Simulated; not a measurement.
CsGeCl3 (R3m) from a database of computed structures, relaxed with r2SCAN, was run under altered settings. All numbers are computed, without spin polarisation but where a row says otherwise.

```yaml
crystal:
  lattice:
    - [3.85765, 2.22722, 3.16607]
    - [-3.85765, 2.22722, 3.16607]
    - [0.00000, -4.45443, 3.16607]
  atoms:
    - { symbol: Cs, position: [0.99804, 0.99804, 0.99804] }
    - { symbol: Ge, position: [0.51499, 0.51499, 0.51499] }
    - { symbol: Cl, position: [0.49744, 0.49744, 0.94809] }
    - { symbol: Cl, position: [0.49744, 0.94809, 0.49744] }
    - { symbol: Cl, position: [0.94809, 0.49744, 0.49744] }
```

The base run's other keys:
```yaml
kpoints:
  mp_grid: { grid: [2, 2, 2] }
hamiltonian:
  xc: hse06
scf:
  occupations: { method: fixed }
  n_extra_bands: 5
```

It takes 16 iterations with 3191 plane waves at 420 eV and 4 k points, and leaves a mean stress of +1.20 GPa. The gap over this mesh is 2.978 eV. It ran on 4 threads of Arm Neoverse N1, with other jobs on the host.

Outcomes, with energy and stress as changes against the base:

| setting | outcome | ΔF (meV/atom) | Δ mean stress (GPa) | gap on the mesh (eV) | iterations | wall time |
| --- | --- | --- | --- | --- | --- | --- |
| PBE hybrid, exx coeff 0.75, omega 0.3 1/Å | converged | – | -1.2 | 4.153 | 24 | 27 s |
| scf.mixing.preconditioner: resta | converged | 0.0 | 0.0 | 2.978 | 17 | 19 s |

A dash marks a value that wasn't obtained or can't be compared. Stress is positive in compression. The base took 19 s. The base's mesh is coarse for a hybrid, so its own values aren't converged.

- PBE hybrid, exx coeff 0.75, omega 0.3 1/Å. That is 75 % exact exchange, screened with ω = 0.3 1/Å, against HSE06's 25 % screened at 0.208 1/Å. The mean stress moves by -1.2 GPa and the gap on the mesh by +1.174 eV (to 4.153). Totals of different functionals aren't comparable.

Within 1 meV an atom, 0.1 GPa and 0.005 eV of the base stay: scf.mixing.preconditioner: resta.

Spin-orbit coupling is left out.

The program warns that its thresholds are loose for a hybrid's stress.

The meshes of the hybrids are coarse, so their gaps aren't converged to the digits shown.
